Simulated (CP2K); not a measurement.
# CrN (P-6m2) in CP2K: notebook

One crystal, CrN, is run at these levels: PBEsol, LDA; tasks: band structure.

All numbers are computed with CP2K 2026.2; they aren't measurements. Logs are shortened: lines on timing, memory, paths and dates and some standing lists are left out, and cuts for length are marked.

## (1) Starting point

It takes space group P-6m2 (No. 187, hexagonal). The conventional cell has a = 2.672 Å, b = 2.672 Å, c = 2.579 Å, α = 90.00°, β = 90.00°, γ = 120.00°. Cr (site symmetry -6m2) is surrounded by 6 N at 2.01 Å. N (site symmetry -6m2) has 6 Cr at 2.01 Å as nearest neighbours.

The cell comes from a database or a generator and needn't be the stable form of this composition.

## (2) Band structure, PBEsol, collinear spin, ferromagnetic start

crn_bands.inp reads:

```
&GLOBAL
  PROJECT crn_bands
  RUN_TYPE ENERGY_FORCE
  PRINT_LEVEL LOW
&END GLOBAL
&FORCE_EVAL
  METHOD QS
  STRESS_TENSOR ANALYTICAL
  &DFT
    BASIS_SET_FILE_NAME BASIS_MOLOPT_UCL
    BASIS_SET_FILE_NAME BASIS_MOLOPT_UZH
    POTENTIAL_FILE_NAME GTH_POTENTIALS
    UKS T
    MULTIPLICITY 4
    &MGRID
      CUTOFF 500
      REL_CUTOFF 60
      NGRIDS 5
    &END MGRID
    &QS
      METHOD GPW
      EPS_DEFAULT 1.0E-10
    &END QS
    &KPOINTS
      SCHEME MONKHORST-PACK 11 11 10
      GAMMA_CENTERED T
      SYMMETRY T
      SYMMETRY_BACKEND SPGLIB
    &END KPOINTS
    &SCF
      SCF_GUESS ATOMIC
      EPS_SCF 1.0E-6
      MAX_SCF 150
      ADDED_MOS 13 16
      CHOLESKY OFF
      EPS_EIGVAL 1.0E-7
      &DIAGONALIZATION ON
        ALGORITHM STANDARD
      &END DIAGONALIZATION
      &MIXING ON
        METHOD PULAY_MIXING
        ALPHA 0.4
        BETA 1.5
        NBUFFER 6
      &END MIXING
      &SMEAR ON
        METHOD FERMI_DIRAC
        ELECTRONIC_TEMPERATURE [K] 116.045
      &END SMEAR
    &END SCF
    &XC
      &XC_FUNCTIONAL
        &PBE
          PARAMETRIZATION PBESOL
        &END PBE
      &END XC_FUNCTIONAL
    &END XC
    &PRINT
      &KPOINTS ON
      &END KPOINTS
      &MULLIKEN ON
      &END MULLIKEN
      &MO ON
        ENERGIES T
        OCCUPATION_NUMBERS T
        &EACH
          QS_SCF 0
        &END EACH
        ADD_LAST NUMERIC
      &END MO
      &BAND_STRUCTURE
        FILE_NAME bands.bs
        ADDED_MOS 2
        &KPOINT_SET
          UNITS B_VECTOR
          NPOINTS 10
          SPECIAL_POINT GAMMA 0.00000000 0.00000000 0.00000000
          SPECIAL_POINT M 0.50000000 0.00000000 0.00000000
          SPECIAL_POINT K 0.33333333 0.33333333 0.00000000
          SPECIAL_POINT GAMMA 0.00000000 0.00000000 0.00000000
          SPECIAL_POINT A 0.00000000 0.00000000 0.50000000
          SPECIAL_POINT L 0.50000000 0.00000000 0.50000000
          SPECIAL_POINT H 0.33333333 0.33333333 0.50000000
          SPECIAL_POINT A 0.00000000 0.00000000 0.50000000
        &END KPOINT_SET
        &KPOINT_SET
          UNITS B_VECTOR
          NPOINTS 10
          SPECIAL_POINT L 0.50000000 0.00000000 0.50000000
          SPECIAL_POINT M 0.50000000 0.00000000 0.00000000
        &END KPOINT_SET
        &KPOINT_SET
          UNITS B_VECTOR
          NPOINTS 10
          SPECIAL_POINT K 0.33333333 0.33333333 0.00000000
          SPECIAL_POINT H 0.33333333 0.33333333 0.50000000
        &END KPOINT_SET
      &END BAND_STRUCTURE
    &END PRINT
  &END DFT
  &SUBSYS
    &CELL
      ABC 2.6717856673 2.6717856674 2.5789430800
      ALPHA_BETA_GAMMA 90.0000000000 90.0000000000 120.0000000004
      PERIODIC XYZ
    &END CELL
    &COORD
      Cr  1.3358928338 0.7712780871 1.2894715400
      N   -0.0000000002 1.5425561743 0.0000000000
    &END COORD
    &KIND Cr
      BASIS_SET TZVP-MOLOPT-SR-GTH-q14
      POTENTIAL GTH-PBE-q14
      MAGNETIZATION 3.0
    &END KIND
    &KIND N
      BASIS_SET TZVP-MOLOPT-PBE-GTH-q5
      POTENTIAL GTH-PBE-q5
      POTENTIAL_FILE_NAME POTENTIAL_UZH
    &END KIND
    &PRINT
      &ATOMIC_COORDINATES ON
      &END ATOMIC_COORDINATES
      &CELL ON
      &END CELL
      &SYMMETRY ON
      &END SYMMETRY
    &END PRINT
  &END SUBSYS
  &PRINT
    &FORCES ON
    &END FORCES
    &STRESS_TENSOR ON
    &END STRESS_TENSOR
  &END PRINT
&END FORCE_EVAL
```

Potentials or basis: GTH_POTENTIALS Cr GTH-PBE-q14; POTENTIAL_UZH N GTH-PBE-q5; TZVP-MOLOPT-SR-GTH, TZVP-MOLOPT-PBE-GTH basis.

Run with:

```console
$ OMP_NUM_THREADS=1 cp2k.psmp -i crn_bands.inp -o crn_bands.out
```

crn_bands.out:

```text

 CP2K| version string:                                       CP2K version 2026.2
 CP2K| Input file name                                             crn_bands.inp

 GLOBAL| Force Environment number                                              1
 GLOBAL| Basis set file name                                    BASIS_MOLOPT_UCL
 GLOBAL| Potential file name                                      GTH_POTENTIALS
 GLOBAL| MM Potential file name                                     MM_POTENTIAL
 GLOBAL| Coordinate file name                                      __STD_INPUT__
 GLOBAL| Method name                                                        CP2K
 GLOBAL| Project name                                                  crn_bands
 GLOBAL| Run type                                                   ENERGY_FORCE
 GLOBAL| FFT library                                                       FFTW3
[... 8 lines left out ...]
 GLOBAL| CPU model name                                                  UNKNOWN

 CELL| Volume [angstrom^3]:                                            15.943205
 CELL| Vector a [angstrom]:       2.672     0.000     0.000   |a| =     2.671786
 CELL| Vector b [angstrom]:      -1.336     2.314     0.000   |b| =     2.671786
 CELL| Vector c [angstrom]:       0.000     0.000     2.579   |c| =     2.578943
 CELL| Angle (b,c), alpha [degree]:                                    90.000000
 CELL| Angle (a,c), beta  [degree]:                                    90.000000
 CELL| Angle (a,b), gamma [degree]:                                   120.000000
 CELL| Numerically orthorhombic:                                              NO
 CELL| Periodicity                                                           XYZ

 CELL_REF| Volume [angstrom^3]:                                        15.943205
 CELL_REF| Vector a [angstrom     2.672     0.000     0.000   |a| =     2.671786
 CELL_REF| Vector b [angstrom    -1.336     2.314     0.000   |b| =     2.671786
 CELL_REF| Vector c [angstrom     0.000     0.000     2.579   |c| =     2.578943
 CELL_REF| Angle (b,c), alpha [degree]:                                90.000000
 CELL_REF| Angle (a,c), beta  [degree]:                                90.000000
 CELL_REF| Angle (a,b), gamma [degree]:                               120.000000
 CELL_REF| Numerically orthorhombic:                                          NO
 CELL_REF| Periodicity                                                       XYZ

[... 8 lines left out ...]
 TOTAL NUMBERS AND MAXIMUM NUMBERS

  Total number of            - Atomic kinds:                                   2
                             - Atoms:                                          2
                             - Shell sets:                                     2
                             - Shells:                                        18
                             - Primitive Cartesian functions:                 11
                             - Cartesian basis functions:                     59
                             - Spherical basis functions:                     52

  Maximum angular momentum of- Orbital basis functions:                        3
[... 181 lines left out ...]
  Electronic entropic energy:                                  -0.00001658309863
  Fermi energy:                                                 0.58873919505337

  Total energy:                                               -96.69128121581419
  Total energy (extrapolated to T->0):                        -96.69127292426488

 MO| ALPHA EIGENVALUES AND OCCUPATION NUMBERS FOR K POINT 1
 MO|
 MO|  Index      Eigenvalue [a.u.]        Eigenvalue [eV]             Occupation
 MO|      1              -2.167856             -58.990369               1.000000
 MO|      2              -1.034102             -28.139334               1.000000
 MO|      3              -1.026816             -27.941084               1.000000
 MO|      4              -1.014457             -27.604777               1.000000
 MO|      5               0.012943               0.352210               1.000000
 MO|      6               0.291393               7.929202               1.000000
[... 412 lines left out ...]
 MO|     23               2.087407              56.801232               0.000000
 MO|     24               2.156941              58.693354               0.000000
 MO| Sum:                                                               9.000000
 MO| E(Fermi):            0.588739 a.u.         16.020408 eV
 MO| Band gap:            0.132299 a.u.          3.600049 eV

 [... the levels of further k-points ...]

  Integrated spin density:                                         -0.0417895213
  Integrated absolute spin density:                                 0.0502030987

 !-----------------------------------------------------------------------------!
                     Mulliken Population Analysis

 #  Atom  Element  Kind  Atomic population (alpha,beta) Net charge  Spin moment
       1     Cr       1         6.650580     6.697958     0.651462    -0.047378
       2     N        2         2.828525     2.822937    -0.651462     0.005589
 # Total charge and spin        9.479105     9.520895     0.000000    -0.041790

 !-----------------------------------------------------------------------------!

 KPOINTS| Band Structure Calculation
 KPOINTS| Number of k-point sets                                               3
 KPOINTS| Number of added MOs/bands                                            2
 KPOINTS| Number of k-points in set    1                                      71
 KPOINTS| In units of b-vector [2pi/Bohr]
 KPOINTS| Special point     1       GAMMA     0.000000     0.000000     0.000000
 KPOINTS| Special point     2           M     0.500000     0.000000     0.000000
 KPOINTS| Special point     3           K     0.333333     0.333333     0.000000
 KPOINTS| Special point     4       GAMMA     0.000000     0.000000     0.000000
 KPOINTS| Special point     5           A     0.000000     0.000000     0.500000
 KPOINTS| Special point     6           L     0.500000     0.000000     0.500000
 KPOINTS| Special point     7           H     0.333333     0.333333     0.500000
 KPOINTS| Special point     8           A     0.000000     0.000000     0.500000
 KPOINTS| Number of k-points in set    2                                      11
 KPOINTS| In units of b-vector [2pi/Bohr]
 KPOINTS| Special point     1           L     0.500000     0.000000     0.500000
 KPOINTS| Special point     2           M     0.500000     0.000000     0.000000
 KPOINTS| Number of k-points in set    3                                      11
 KPOINTS| In units of b-vector [2pi/Bohr]
 KPOINTS| Special point     1           K     0.333333     0.333333     0.000000
 KPOINTS| Special point     2           H     0.333333     0.333333     0.500000

 ENERGY| Total FORCE_EVAL ( QS ) energy [hartree]            -96.691281297659614

 FORCES| Atomic forces [hartree/bohr]
 FORCES|   Atom     x               y               z               |f|
 FORCES|      1  8.47150584E-08  1.09546421E-06 -5.47728177E-15   1.09873494E-06
 FORCES|      2  4.84155166E-05  5.70967898E-05  1.53630457E-15   7.48605747E-05
 FORCES| Sum     4.85002316E-05  5.81922540E-05 -3.94097720E-15
 FORCES| Total atomic force                                       7.57536197E-05

 STRESS| Analytical stress tensor [bar]
 STRESS|                        x                   y                   z
 STRESS|      x       -7.42054656095E+04   2.90173844405E+01  -5.28217312548E-09
 STRESS|      y        2.90173844405E+01  -7.41662046745E+04   2.30063598781E-09
 STRESS|      z       -5.28217312548E-09   2.30063598781E-09  -3.97097601945E+04
 STRESS| 1/3 Trace                                            -6.26938101595E+04
 STRESS| Determinant                                          -2.18544130853E+14

 STRESS| Eigenvectors and eigenvalues of the analytical stress tensor [bar]
 STRESS|                        1                   2                   3
 STRESS| Eigenvalues  -7.42208688951E+04  -7.41508013890E+04  -3.97097601945E+04
 STRESS|      x           0.883269532102      0.468865581655     -0.000000000000
 STRESS|      y          -0.468865581655      0.883269532102      0.000000000000
 STRESS|      z           0.000000000000      0.000000000000      1.000000000000
```

It took 9.3 min on 1 thread of Arm Neoverse V2, shared host; peak memory 0.37 GiB.

Results:

```
Free energy      : -2631.1036 eV
Pressure         : -6.3 GPa
Largest force    : 0.004 eV/Å
Net moment       : -0.04 μB per cell
Absolute moment  : 0.05 μB per cell
Site moments     : Cr -0.05; N +0.01 μB
Mulliken charges : Cr +0.65; N -0.65 e
```

Forces in eV/Å, atoms in the order of the input:
```
Cr  0.000 0.000 0.000
N   0.002 0.003 0.000
```

Stress tensor (GPa, compression positive):
```
-7.42  0.00  0.00
 0.00 -7.42  0.00
 0.00  0.00 -3.97
```

Caveat: the starting moments collapsed, and a magnetic state may lie lower; Mulliken charges move with the basis; the potentials were made for another functional, which shifts forces and pressure; the basis of atomic orbitals isn't converged, which shifts pressures, moduli and gaps.

## (3) Band structure, LDA, collinear spin, ferromagnetic start

Edit crn_bands.inp of step 2 so:

```diff
@@ -17,3 +17,3 @@
       REL_CUTOFF 60
-      NGRIDS 5
+      NGRIDS 4
     &END MGRID
@@ -21,3 +21,3 @@
       METHOD GPW
-      EPS_DEFAULT 1.0E-10
+      EPS_DEFAULT 1.0E-9
     &END QS
@@ -47,3 +47,3 @@
         METHOD FERMI_DIRAC
-        ELECTRONIC_TEMPERATURE [K] 116.045
+        ELECTRONIC_TEMPERATURE 580.23
       &END SMEAR
@@ -52,5 +52,6 @@
       &XC_FUNCTIONAL
-        &PBE
-          PARAMETRIZATION PBESOL
-        &END PBE
+        &LDA_X
+        &END LDA_X
+        &LDA_C_PW
+        &END LDA_C_PW
       &END XC_FUNCTIONAL
@@ -70,5 +71,10 @@
       &END MO
+      &LOWDIN ON
+      &END LOWDIN
+      &HIRSHFELD ON
+        SHAPE_FUNCTION DENSITY
+      &END HIRSHFELD
       &BAND_STRUCTURE
         FILE_NAME bands.bs
-        ADDED_MOS 2
+        ADDED_MOS 6
         &KPOINT_SET
@@ -107,4 +113,5 @@
     &COORD
-      Cr  1.3358928338 0.7712780871 1.2894715400
-      N   -0.0000000002 1.5425561743 0.0000000000
+      SCALED
+      Cr  0.6666666667 0.3333333333 0.5000000000
+      N   0.3333333333 0.6666666667 0.0000000000
     &END COORD
@@ -112,3 +119,3 @@
       BASIS_SET TZVP-MOLOPT-SR-GTH-q14
-      POTENTIAL GTH-PBE-q14
+      POTENTIAL GTH-PADE-q14
       MAGNETIZATION 3.0
@@ -117,4 +124,3 @@
       BASIS_SET TZVP-MOLOPT-PBE-GTH-q5
-      POTENTIAL GTH-PBE-q5
-      POTENTIAL_FILE_NAME POTENTIAL_UZH
+      POTENTIAL GTH-PADE-q5
     &END KIND
@@ -125,4 +131,2 @@
       &END CELL
-      &SYMMETRY ON
-      &END SYMMETRY
     &END PRINT
```

Potentials or basis: GTH_POTENTIALS Cr GTH-PADE-q14, N GTH-PADE-q5; TZVP-MOLOPT-SR-GTH, TZVP-MOLOPT-PBE-GTH basis.

Run with:

```console
$ OMP_NUM_THREADS=1 cp2k.psmp -i crn_bands.inp -o crn_bands.out
```

It took 2.9 min on 1 thread of Arm Neoverse V2, shared host; peak memory 0.35 GiB.

It converged, with:

```yaml
Free_energy: -2634.8133 eV
Pressure: -15.6 GPa
Net_moment: 0.00 μB per cell
Absolute_moment: 0.00 μB per cell
Mulliken_charges: Cr +0.68; N -0.68 e
Hirshfeld_charges: Cr +0.30; N -0.30 e
```

Stress tensor (GPa, compression positive):
```
-15.89   0.00   0.00
  0.00 -15.89   0.00
  0.00   0.00 -14.93
```

Caveat: the starting moments collapsed, and a magnetic state may lie lower; Mulliken charges move with the basis; the basis of atomic orbitals isn't converged, which shifts pressures, moduli and gaps.
